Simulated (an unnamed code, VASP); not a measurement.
**MgSe: VASP beside the unnamed code**

```
CELL_PARAMETERS angstrom
0.00000 3.04491 2.97354
3.04491 0.00000 2.97354
3.04491 3.04491 0.00000
ATOMIC_POSITIONS crystal
Mg 0.00000 0.00000 0.00000
Se 0.25000 0.25000 0.25000
```

Change from the starting cell: biaxial_xy strain +2.4%.

Alike in both runs: task single point; functional r2SCAN; k mesh 8 × 8 × 8; no spin polarisation.

|  | VASP | unnamed code |
| --- | --- | --- |
| version | VASP 6.6.1 | unnamed code |
| potentials or method | VASP PAW PBE potentials, release 64 (Mg, Se) | plane waves, PAW |
| plane-wave cutoff (eV) | 520 | 500 |
| occupations | gaussian, width 0.01 eV | fixed |
| valence electrons in the cell | 8 | 26 |

|  | VASP | unnamed code | unnamed code less VASP |
| --- | --- | --- | --- |
| gap on the k mesh at the Fermi level (eV) | 3.06 | 3.07 | +0.017 |
| pressure (GPa) | -2.3 | -2.2 | +0.19 |
| largest component of the traceless stress (GPa) | 0.33 | 0.33 | -0.006 |

The two sets of potentials don't hold the same shells in valence.

Caveats: the PAW data sets were made with another functional, which shifts forces and pressure a little (VASP).

How long it took:

|  | VASP | unnamed code |
| --- | --- | --- |
| wall time | not given | 6.5 s |
| run on | 1 core | 4 threads |
| processor | Intel Xeon Platinum 8488C (Sapphire Rapids) | Arm Neoverse N1 |
| launch command | `mpirun -np 1 vasp_std > vasp.out` | `dft run input.yaml --threads 4 --pin off --max-ram 3686MiB --backend cpu --events-out ev --progress --plain --runs-dir out` |

Each time is that of a single run on a shared host, so it is rough. A run may also have computed things that aren't shown. The unnamed code was a development build. These times show the scale of the cost.
